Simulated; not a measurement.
**EuCd2Sb2**

**What was measured.** From “Magnetic and electronic structure of the layered rare-earth pnictide EuCd2Sb2”, 2018, arxiv:1806.00559, for a bulk crystal of EuCd2Sb2 at 300 K: lattice constant a 4.703 ± 0.0009 Å.

From “Magnetic exchange induced Weyl state in a semimetal EuCd2Sb2”, 2019, arxiv:1903.12532, for a bulk crystal of EuCd2Sb2: lattice constant c 7.7072 ± 0.0008 Å.

The results are compared with them further down.

Level of theory: DFT, PBE, scalar-relativistic, collinear spin; plane waves to 420 eV with PAW datasets, Γ-centred 8×8×4 mesh, 0.05 eV Gaussian smearing; PAW files: the program's generated set soft_2.

```
Cd Eu Sb
1.0
     4.78537    0.00000    0.00000
    -2.39269    4.14425    0.00000
     0.00000    0.00000    7.65053
Cd Eu Sb
2 1 2
Cartesian
  2.3927 1.3814 2.7862
  0.0000 2.7628 4.8643
  0.0000 0.0000 0.0000
  2.3927 1.3814 5.7961
  0.0000 2.7628 1.8544
```

The chain of runs began from a structure of the Materials Project database, expanded in volume; all values here are this work's own. Such entries can be computed or ordered models and not known phases.

Magnetic state: ferromagnetic, site spin moments Eu 6.86 μB.

The cell above was scaled in volume, and shape and atoms were relaxed at each volume within its symmetry. Energies are counted from the cell above.

The cell is relaxed to zero pressure at this level.

| V (Å³/atom) | ΔE (meV/atom) | P from the stress (GPa) |
| --- | --- | --- |
| 28.676 | 12.19 | 2.47 |
| 29.131 | 6.25 | 1.72 |
| 29.738 | 1.49 | 0.81 |
| 30.345 | 0.00 | 0.00 |
| 30.952 | 1.43 | -0.74 |
| 31.559 | 5.48 | -1.39 |
| 32.469 | 15.86 | -2.24 |
| 33.379 | 30.64 | -2.95 |

Do the energies and the pressures agree? Compare −ΔE/ΔV between neighbouring points (1 meV/Å³ = 0.1602 GPa) with the mean of their pressures.

| interval (Å³/atom) | −ΔE/ΔV (GPa) | mean P (GPa) |
| --- | --- | --- |
| 28.68 to 29.13 | 2.1 | 2.1 |
| 29.13 to 29.74 | 1.3 | 1.3 |
| 29.74 to 30.34 | 0.4 | 0.4 |
| 30.34 to 30.95 | -0.4 | -0.4 |
| 30.95 to 31.56 | -1.1 | -1.1 |
| 31.56 to 32.47 | -1.8 | -1.8 |
| 32.47 to 33.38 | -2.6 | -2.6 |
They differ by 0.01 GPa at most.

What do the two routes give for V0, B0 and B0′?

A third-order Birch–Murnaghan fit of the energies: V0 = 30.34 Å³/atom, B0 = 39 GPa, B0′ = 4.7. A polynomial of P in ln V, with B = −dP/d ln V at P = 0: V0 = 30.34 Å³/atom, B0 = 39 GPa, B0′ = 4.5.

B0·V0 = 38.6 GPa × 30.34 Å³ = 7.30 eV/atom sets the scale: near the minimum ΔE ≈ ½ B0 V0 x², with x = V/V0 − 1, and a pressure of 0.4 GPa squeezes the volume by about 1 %. At the ends of the curve: x = −5.5 % predicts 11.0 meV/atom and the run gives 12.2; x = +10.0 % predicts 36.7 meV/atom and the run gives 30.6. Compression costs more and expansion less than the parabola says, since the crystal stiffens as it shrinks; B0′ measures that.

**Against experiment.** Against the measured lattice constant a of EuCd2Sb2, 4.703 Å (300 K; “Magnetic and electronic structure of the layered rare-earth pnictide EuCd2Sb2”, 2018, arxiv:1806.00559), the calculated 4.785 Å is off by +1.8 %. 2 values of this kind are on record (4.6926 to 4.703 Å); this one was drawn at random, those with a stated uncertainty first. Against the measured lattice constant c of EuCd2Sb2, 7.7072 Å (“Magnetic exchange induced Weyl state in a semimetal EuCd2Sb2”, 2019, arxiv:1903.12532), the calculated 7.651 Å is off by -0.7 %. 2 values of this kind are on record (7.7072 to 7.7267 Å); this one was drawn at random, those with a stated uncertainty first. The calculation is for a static lattice, without zero-point motion or thermal expansion.

Without a U the 4f levels of Eu lie too near the Fermi level, so their share of the states there, and what hangs on it, is overstated. For elements this heavy, spin–orbit coupling would shift levels and gaps; it isn't included here. The run wasn't fully tested for a lower electronic state. Site moments are of spin, integrated over atomic spheres.

The equation of state describes a soft crystal, with a bulk modulus of 39 GPa. This fits a Zintl picture in which Eu²⁺ layers separate covalently bonded Cd–Sb slabs: large ions and polar bonds between heavy atoms offer only modest resistance to compression. The Eu spin moment of 6.86 μB supports the divalent, half-filled 4f shell this picture requires.

The lattice error is anisotropic: a is too long by 1.8 %, while c is too short by 0.7 %. The in-plane expansion is typical of PBE's underbinding and outweighs the contraction along c, so the cell is too large overall and the bulk modulus probably somewhat too low. The short c may be an elastic response to the stretched slabs or reflect misplaced 4f states altering the Eu–Sb interaction; the data can't separate the two.

The close match between energies and stresses shows that the curve is internally consistent, not that the functional is accurate. With only ferromagnetic order computed, the results don't bear on the antiferromagnetism known at low temperature.

Cost: 8 of the runs behind this (inputs of 5 atoms) took 41 to 64 s of wall time each (median 44 s), on 4 threads of Arm Neoverse V2. Launch command: `dft run input.yaml --threads 4 --pin off --max-ram 7168MiB --backend cpu --events-out ev --progress --plain --runs-dir out`. The hosts were shared, and the program was a development build.
